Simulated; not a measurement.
Set up this calculation, as the native input.

```yaml
Task: band structure
Functional: r2SCAN
Potentials_or_basis: all-electron LAPW, scalar-relativistic
Cutoff: 272 eV (chosen from the basis error)
Basis_error_allowed: 0.001 eV/atom
k_mesh: 11 × 11 × 11
Occupations: fermi-dirac, width 0.05 eV
Spin: no spin polarisation
```

The system is PdPt.

```
Pt Pd
1.0
     1.38340    0.79871    4.56037
    -1.38340    0.79871    4.56037
     0.00000   -1.59741    4.56037
Pt Pd
1 1
Direct
  0.50000 0.50000 0.50000
  0.00000 0.00000 0.00000
```

The cell comes from a database or a generator and needn't be the stable form of this composition.

The input as run:

input.yaml

```yaml
crystal:
  lattice:
    - [1.3834012978, 0.7987071117, 4.5603668681]
    - [-1.3834012978, 0.7987071117, 4.5603668681]
    - [0.0, -1.5974142234, 4.5603668681]
  atoms:
    - { symbol: Pt, position: [0.5, 0.5, 0.5] }
    - { symbol: Pd, position: [0.0, 0.0, 0.0] }
kpoints:
  mp_grid: { grid: [11, 11, 11] }
  band_path:
    path:
      - [0.0, 0.0, 0.0]
      - [0.5, 0.0, 0.0]
      - [0.5, 0.1871162414, -0.1871162414]
    npoints: 8
scf:
  occupations: { method: fermi_dirac, width: 0.05 }
hamiltonian:
  xc: r2scan
  pseudopotentials: { kind: all_electron, lapw: { basis_error: 0.001 } }
output:
  forces: true
  stress: true
  eigenvalues: true
```

Potentials or basis: all-electron LAPW, scalar-relativistic.

Run with:

```console
$ dft run input.yaml --threads 1 --pin off --max-ram 3072MiB --backend cpu --events-out ev --progress --plain --runs-dir out
```

Results of the run:

- Pressure: -0.8 GPa
- Band gap along the path: none (metal or under the smearing width)

Caveat: spin-orbit coupling is left out, which moves the levels of the heavy elements.

Run time: 93 s on 1 thread of Arm Neoverse V2, with other jobs on the host, peak memory 0.79 GiB.
